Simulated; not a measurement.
**AgPt: pressure up to the limit of the methods**

One table from this session's results is given with a row withheld; the runs are named, their logs left out.

Program: an electronic-structure code. Level of theory: DFT PBEsol, with the methods named in each step. These are calculated values, not measurements.

1 further run of the same task is left out (it didn't finish).

**Starting point**

The structure is trigonal, space group R-3m (No. 166). The conventional cell has a = 2.789 Å, b = 2.789 Å, c = 14.302 Å, α = 90.00°, β = 90.00°, γ = 120.00°. Ag (site symmetry -3m) is surrounded by 6 Ag at 2.79 Å and 6 Pt at 2.88 Å. Around Pt (site symmetry -3m) lie 6 Pt at 2.79 Å and 6 Ag at 2.88 Å.

Structure file:

```
CELL_PARAMETERS angstrom
1.39463 0.80519 4.76720
-1.39463 0.80519 4.76720
0.00000 -1.61039 4.76720
ATOMIC_POSITIONS crystal
Ag 0.00000 0.00000 0.00000
Pt 0.50000 0.50000 0.50000
```

Whether this phase is the stable one at these pressures isn't tested.

Atoms are numbered in the order of the input: Ag1, Pt2.

The first run:

File input.yaml:

```yaml
crystal:
  lattice:
    - [1.394634749, 0.8051927478, 4.7672006289]
    - [-1.394634749, 0.8051927478, 4.7672006289]
    - [0.0, -1.6103854956, 4.7672006289]
  atoms:
    - { symbol: Ag, position: [0.0, 0.0, 0.0] }
    - { symbol: Pt, position: [0.5, 0.5, 0.5] }
kpoints:
  mp_grid: { grid: [15, 15, 15] }
  band_path:
    path:
      - [0.0, 0.0, 0.0]
      - [0.5, 0.5, 0.5]
      - [0.8143145999, 0.1856854001, 0.5]
      - [0.5, -0.1856854001, 0.1856854001]
      - [0.5, 0.0, 0.0]
      - [0.0, 0.0, 0.0]
      - [0.3428427, -0.3428427, 0.0]
      - [0.6571573, 0.0, 0.3428427]
      - [0.5, 0.0, 0.5]
    npoints: 14
scf:
  occupations: { method: fermi_dirac, width: 0.05 }
hamiltonian:
  xc: pbesol
  pseudopotentials: { kind: all_electron, lapw: { basis_error: 0.001 } }
output:
  forces: true
  stress: true
  eigenvalues: true
  populations: true
```

Command:

```bash
$ dft run input.yaml --threads 1 --pin off --max-ram 2048MiB --backend cpu --events-out ev --progress --plain --runs-dir out
```

Steps of the session up to this table: The reference volume, LAPW; Volume scaled by 1, crystal datasets; Volume scaled by 0.8, LAPW; Volume scaled by 0.75, LAPW; Volume scaled by 0.5, LAPW.

One of the session's tables, all rows but one given; the rest of the session is left out.

```
          method  volume over the first  volume (Å³/atom)  pressure (GPa)
            LAPW                      1            16.060           -5.14
            LAPW                    0.8            12.848           65.59
            LAPW                   0.75            12.045          103.70
            LAPW                    0.5             8.030          747.24
             PAW                      1            16.060           -5.11
             PAW                    0.8                 ?               ?
             PAW                   0.75            12.045          103.79
             PAW                    0.5             8.030          748.20
crystal datasets                      1            16.060           -5.14
```

**Question.** Estimate the row for PAW, 0.8.

The run gave: volume (Å³/atom): 12.848; pressure (GPa): 65.65.

Limits of these values: Warnings in the runs' records: gradients without spin orbit, crystal datasets made.

Time and hardware: 13 timed runs behind this (inputs of 2 atoms) took 13 s to 5.5 min of wall time each (median 20 s), on one thread of Intel Xeon Platinum 8175M (Skylake/Cascade Lake) or Intel Xeon Platinum 8581C (Emerald Rapids). The hosts were shared, so the times are rough. The program was a development build.
